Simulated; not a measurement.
AlAs under changes of volume

One of the cells (22.675 Å³/atom); the others are scaled copies at fixed shape and fractional positions:

```xyz
2
Lattice="0.0000 2.8304 2.8304 2.8304 0.0000 2.8304 2.8304 2.8304 0.0000" Properties=species:S:1:pos:R:3 pbc="T T T"
As    4.2456    4.2456    4.2456
Al    0.0000    0.0000    0.0000
```

```yaml
Program: an electronic-structure code
Functional: r2SCAN0
Potentials_or_basis: built-in PAW
Cutoff: "500 eV (not typed: the program's choice for these potentials)"
k_mesh: 4 × 4 × 4
Occupations: fermi-dirac, width 0.05 eV
Spin: no spin polarisation
```

```csv
volume (Å³/atom),energy over the lowest point (meV/atom),pressure (GPa),gap on the mesh (eV)
21.314,23.25,5.7,2.88
21.768,10.04,3.6,2.91
22.221,2.48,1.7,2.94
22.675,0.00,0.0,2.97
23.128,2.14,-1.5,3.00
23.582,8.42,-2.9,3.02
24.035,?,?,?
```

**Question.** What does the run at 24.035 Å³/atom give?

**Answer.** Energy over the lowest point 18.45 meV/atom; pressure -4.2 GPa; gap on the mesh 3.05 eV.

Worked out: A Birch-Murnaghan fit of order 3 (a polynomial in V^(-2/3)) to the other rows has its minimum at 22.68 Å³/atom with B0 = V·E''(V) = 81 GPa and B' = 4.1. It gives 18.45 meV/atom at 24.035 Å³/atom, against the run's 18.45, and -dE/dV = -4.2 GPa, against -4.2. A straight line through the other rows of the gap, of slope 1.41 eV per unit of ln V, extrapolates to 3.05 eV, against the run's 3.05.

Energies are extrapolated to zero smearing.

Caveats: all runs use coarse meshes; the PAW data sets come from PBE, with cores solved anew for the run's functional, which leaves a small shift of forces and pressure; the thresholds are loose for stress.

A mesh can miss the band edges. Spin-orbit coupling on As is left out.

Timing: 7 timed runs behind this (r2SCAN0 single point; inputs of 2 atoms) took 10 to 13 s of wall time each (median 10 s), on 2 threads of Intel Xeon Platinum 8488C (Sapphire Rapids). Launch command: `dft run input.yaml --threads 2 --pin off --max-ram 5632MiB --backend cpu --events-out ev --progress --plain --runs-dir out`. The hosts were shared with other jobs. The program was a development build.
